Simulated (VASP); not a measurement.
# k-point mesh for one kind of calculation, how far the need varies

VASP 6.6.1, band structure. Wanted: band energies at the path's corners within 0.1 eV.

How a row was found: one setting at a time is tightened, the rest of the input stays as it is, and the loosest value from which all tighter runs agree with the tightest within half of the tolerance is taken.

| Material | Functional | k mesh (largest spacing, 1/Å) |
|---|---|---|
| Au (Im-3m) | RPBE | 18 × 18 × 18 (0.15) |
| Pb (Im-3m) | RPBE | 13 × 13 × 13 (0.17) |
| Zn (P6_3/mmc) | PBEsol | 16 × 16 × 8 (0.17) |
| Cd (P6_3/mmc) | RPBE | 14 × 14 × 7 (0.17) |
| Pt (Fm-3m) | PBEsol | 8 × 8 × 8 (0.35) |
| Al₂Au (Fm-3m) | RPBE | 5 × 5 × 5 (0.36) |
| Pt₃Ti (Pm-3m) | LDA | 4 × 4 × 4 (0.40) |
| Fe (Im-3m) | AM05 | 7 × 7 × 7 (0.44) |

The spacing is the largest over the three reciprocal axes, with the factor 2π.

## The tuned input of one series: Fe (Im-3m), band structure

AM05; PAW potentials Fe (PBE set).

INCAR:
```
SYSTEM = Fe
GGA = AM
ISPIN = 2
MAGMOM = 3
LORBIT = 11
ISMEAR = 2
SIGMA = 0.4
LWAVE = .FALSE.
LCHARG = .FALSE.
NBANDS = 12
PREC = SingleN
LASPH = .FALSE.
LREAL = .FALSE.
ALGO = Normal
EDIFF = 0.001
NELM = 200
GGA_COMPAT = .FALSE.
ENCUT = 270
LMAXMIX = 2
```

KPOINTS:
```
Automatic mesh
0
Gamma
  7 7 7
  0 0 0
```

KPOINTS_OPT:
```
path GHNGPH,PN
12
line-mode
reciprocal
 0.0000000000  0.0000000000  0.0000000000  G
 0.5000000000 -0.5000000000  0.5000000000  H

 0.5000000000 -0.5000000000  0.5000000000  H
 0.0000000000  0.0000000000  0.5000000000  N

 0.0000000000  0.0000000000  0.5000000000  N
 0.0000000000  0.0000000000  0.0000000000  G

 0.0000000000  0.0000000000  0.0000000000  G
 0.2500000000  0.2500000000  0.2500000000  P

 0.2500000000  0.2500000000  0.2500000000  P
 0.5000000000 -0.5000000000  0.5000000000  H

 0.2500000000  0.2500000000  0.2500000000  P
 0.0000000000  0.0000000000  0.5000000000  N
```

POSCAR:
```
Fe
1.0
   -1.4430000000      1.4430000000      1.4430000000
    1.4430000000     -1.4430000000      1.4430000000
    1.4430000000      1.4430000000     -1.4430000000
Fe
1
Direct
    0.0000000000      0.0000000000      0.0000000000
```

Commands:
```
cat potpaw_PBE.64/Fe/POTCAR > POTCAR
mpirun -np 1 vasp_std > vasp.out
```

Wall time of the runs: AM05 relaxation, 5.9 min; RPBE relaxation (4 runs), 4.2 to 12 min each; PBEsol relaxation (2 atoms), 12 min; PBEsol relaxation with spin-orbit coupling, 13 min; LDA relaxation (4 atoms), 18 min. They ran on one MPI rank of various AMD EPYC and Intel Xeon processors. The times give a sense of scale, and aren't a controlled comparison. The hosts were shared with other jobs, which can slow a run.
